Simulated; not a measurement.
TiRu, DFT, PBE, PAW with the program's default frozen-core files, scalar-relativistic, run on 1 thread of Arm Neoverse V1 on a shared host.

The cell is COD entry 1527977, as deposited and not checked against the literature; nothing was relaxed. The listed cell was then made from it by scaling, straining or moving an atom.

Command: `dft run input.yaml --threads 1 --pin off --max-ram 2048MiB --backend cpu --events-out ev --progress --plain --runs-dir out`

```yaml
crystal:
  lattice:
    - [3.0150069048, 0.0, 0.0]
    - [0.0, 3.0150069048, 0.0]
    - [0.0, 0.0, 3.0150069048]
  atoms:
    - { symbol: Ti, position: [0.5, 0.5, 0.5] }
    - { symbol: Ru, position: [0.0, 0.0, 0.0] }
kpoints:
  mp_grid: { grid: [12, 12, 12] }
scf:
  occupations: { method: fermi_dirac, width: 0.05 }
hamiltonian:
  xc: pbe
  pseudopotentials: { kind: paw }
output:
  forces: true
  stress: true
  eigenvalues: true
  efg: { contact_densities: true }
```

(1) How large is the problem that the program sets up?

(2) Estimate the wall time and the peak memory.

(3) And the same cell and mesh by full-potential LAPW, asked for forces, stress, eigenvalues, on the same hardware?

(4) And the same cell and mesh by all-electron PAW (datasets made for this crystal), asked for forces, stress, eigenvalues, efg, on the same hardware?

Results:

(1) 84 irreducible k-points, 515 plane waves at Γ, 18 bands.

(2) 4.9 s of wall time for 6 SCF iterations, with a peak of 0.38 GiB. Times on shared machines scatter by tens of per cent.

(3) 30 s, peak memory 0.47 GiB.

(4) 11 s, peak memory 0.51 GiB.
